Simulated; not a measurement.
How much do the gradients of AlHO2 depend on the method?

Cell: a refined structure from the COD whose atoms were relaxed with PBE, the cell held.

```cif
data_AlHO2
_symmetry_space_group_name_H-M 'Pnma'
_symmetry_Int_Tables_number 62
_cell_length_a 9.4210
_cell_length_b 2.8450
_cell_length_c 4.4010
_cell_angle_alpha 90.000
_cell_angle_beta 90.000
_cell_angle_gamma 90.000
loop_
_atom_site_label
_atom_site_type_symbol
_atom_site_symmetry_multiplicity
_atom_site_Wyckoff_symbol
_atom_site_fract_x
_atom_site_fract_y
_atom_site_fract_z
Al Al 4 c 0.8570 0.2500 0.0505
H H 4 c 0.0926 0.2500 0.4127
O9 O 4 c 0.1964 0.2500 0.7008
O13 O 4 c 0.0554 0.2500 0.1964
```

One atom of each set is listed.

First run. The numbers come from a DFT calculation (PBE, plane waves and PAW, scalar-relativistic, 420 eV cutoff, Γ-centred 3×7×5 k-points, Fermi–Dirac smearing 0.02 eV).

```
site  V_zz (10²¹ V/m²)     η
  Al              0.73  0.69
   H              2.36  0.02
  O9             -2.89  0.53
 O13              7.83  0.13
```

Second run. The same atoms and settings, except that the functional is r2SCAN and the cutoff is 500 eV.

**Question.** What does the second run give?

**Answer.** 

```
site   V_zz     η  change of V_zz
  Al   0.72  0.67           -0.01
   H   2.26  0.03           -0.10
  O9  -2.84  0.51           +0.05
 O13   8.14  0.12           +0.31
```

The largest change of V_zz is on O13, from 7.83 to 8.14. In per cent, |V_zz| changes by -2 on Al, -4 on H, -1 to +4 on O (all sites that start above 0.5).

For the first run: At this cell the principal stresses reach 5 GPa in size with PBE, which can matter for small gradients.
For the second run: The largest force is 0.4 eV/Å, so the atoms aren't at the calculated equilibrium and relaxing them would move these values. With these PAW files V_zz is typically within 2 to 3 % of all-electron values, but misses above 10 % occur on Al.

Cost: of two timed runs behind this (inputs of 16 atoms), the shorter needed 20 s of wall time and the longer 21 s, on one thread of AMD EPYC 7R13 (Zen 3). Launch command: `dft run input.yaml --threads 1 --pin off --max-ram 2560MiB --backend cpu --events-out ev --progress --plain --runs-dir out`. The hosts were shared, so the times are rough. The program was a development build.
